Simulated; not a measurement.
## Ba2HN: the effect of exact exchange

The system is Ba2HN.

```xyz
4
Lattice="2.0130 1.1622 6.8310 -2.0130 1.1622 6.8310 0.0000 -2.3244 6.8310" Properties=species:S:1:pos:R:3 pbc="T T T"
Ba    0.0000    0.0000   15.5739
Ba    0.0000    0.0000    4.9191
N     0.0000    0.0000   10.2465
H     0.0000    0.0000    0.0000
```

Alike in all runs:

| Property | Result |
| --- | --- |
| Program | unnamed code |
| Task | single point |
| Functional | HSE06 form with a typed share of exact exchange |
| Potentials or basis | built-in PAW |
| Cutoff | 420 eV (not typed: the program's choice for these potentials) |
| k mesh | 4 × 4 × 4 |
| Occupations | fermi-dirac, width 0.05 eV |
| Spin | no spin polarisation |

| exact exchange | gap on the mesh (eV) | pressure (GPa) | largest force (eV/Å) |
| --- | --- | --- | --- |
| 0.05 | 1.24 | 0.1 | 0.11 |
| 0.1 | 1.42 | -0.1 | 0.15 |
| 0.15 | ? | ? | ? |
| 0.2 | 1.78 | -0.4 | 0.23 |

**Question.** What does the run with exact exchange 0.15 give?

**Answer.** gap on the mesh 1.60 eV; pressure -0.3 GPa; largest force 0.19 eV/Å.

Worked out: A straight line through the other rows of the gap on the mesh, of slope 3.6 eV per unit of exact exchange, gives 1.60 eV, against the run's 1.60. A straight line through the other rows of the pressure, of slope -3.29 GPa per unit of exact exchange, gives -0.2 GPa, against the run's -0.3. A straight line through the other rows of the largest force, of slope 0.8 eV/Å per unit of exact exchange, gives 0.19 eV/Å, against the run's 0.19.

Caveats: all runs use coarse meshes; spin-orbit coupling is left out, which moves the levels of the heavy elements; the PAW data sets come from PBE, with cores solved anew for the run's functional, which leaves a small shift of forces and pressure; the thresholds are loose for stress.

A k mesh can miss the band edges.

Time and hardware: 4 timed runs behind this (inputs of 4 atoms) needed 71 to 87 s of wall time each, on 2 threads of AMD EPYC 7571. Launch command: `dft run input.yaml --threads 2 --pin off --max-ram 5632MiB --backend cpu --events-out ev --progress --plain --runs-dir out`. The hosts were shared, and the program was a development build.
